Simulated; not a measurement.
Ti2Ag: the effect of target pressure

The system is Ti2Ag.

```xyz
3
Lattice="-1.4727 1.4727 5.9120 1.4727 -1.4727 5.9120 1.4727 1.4727 -5.9120" Properties=species:S:1:pos:R:3 pbc="T T T"
Ag    0.0000    0.0000    0.0000
Ti    0.0000    0.0000    7.9399
Ti    0.0000    0.0000    3.8840
```

The cell comes from a database or a generator and needn't be the stable form of this composition.

Alike in all runs:

```yaml
Program: an electronic-structure code
Task: relaxation of cell and atoms
Functional: PBEsol
Potentials_or_basis: all-electron LAPW, scalar-relativistic
Basis_error_allowed: 0.002 eV/atom
k_mesh: 13 × 13 × 13
Occupations: fermi-dirac, width 0.05 eV
Spin: no spin polarisation
```

Each run relaxes the cell or the atoms first.

| target pressure | relaxed volume (Å³/atom) |
| --- | --- |
| 0 GPa | 16.59 |
| 5 GPa | 15.99 |
| 10 GPa | 15.47 |
| 20 GPa | ? |
| 30 GPa | 13.97 |

What does the run with target pressure 20 GPa give?

Relaxed volume 14.64 Å³/atom.

Worked out: In Murnaghan's law V^(-B') rises as a straight line in P. The other rows fit best with B' = 3.6, V0 = 16.59 Å³/atom and B0 = 126 GPa, which gives 14.63 Å³/atom at 20 GPa, against the run's 14.64.

Caveats: the volume moved by over 15 % (some runs).

Cost: 5 timed runs behind this (PBEsol cell relaxation; inputs of 3 atoms) needed 2 to 2.7 min of wall time each (median 2.3 min), on 2 threads of Arm Neoverse V2. Launch command: `dft run input.yaml --threads 2 --pin off --max-ram 8192MiB --backend cpu --events-out ev --progress --plain --runs-dir out`. The hosts were shared with other jobs. The program was a development build.
